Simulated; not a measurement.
A run of the program:

Contents of input.yaml:

```yaml
crystal:
  lattice:
    - [0.0, 2.7255, 2.7255]
    - [2.7255, 0.0, 2.7255]
    - [2.7255, 2.7255, 0.0]
  atoms:
    - { symbol: Se, position: [0.5, 0.5, 0.5] }
    - { symbol: Mg, position: [0.0, 0.0, 0.0] }
kpoints:
  mp_grid: { grid: [5, 5, 5] }
scf:
  occupations: { method: fermi_dirac, width: 0.03 }
hamiltonian:
  xc: pbe
  pseudopotentials: { kind: all_electron, lapw: { basis_error: 0.002 } }
output:
  forces: true
  stress: true
  eigenvalues: true
```

Potentials or basis: all-electron LAPW, scalar-relativistic.

Launch:

```sh
$ dft run input.yaml --threads 1 --pin off --max-ram 2560MiB --backend cpu --events-out ev --progress --plain --runs-dir out
```

Hardware: 1 thread of Arm Neoverse V1 (shared host).

Q: How long does it take, and how much memory?

A: Wall time 2.3 s on 1 thread of Arm Neoverse V1, with other jobs on the host, peak memory 0.21 GiB. Counts: scf iterations 7, plane waves 181, k points 10, bands 21.
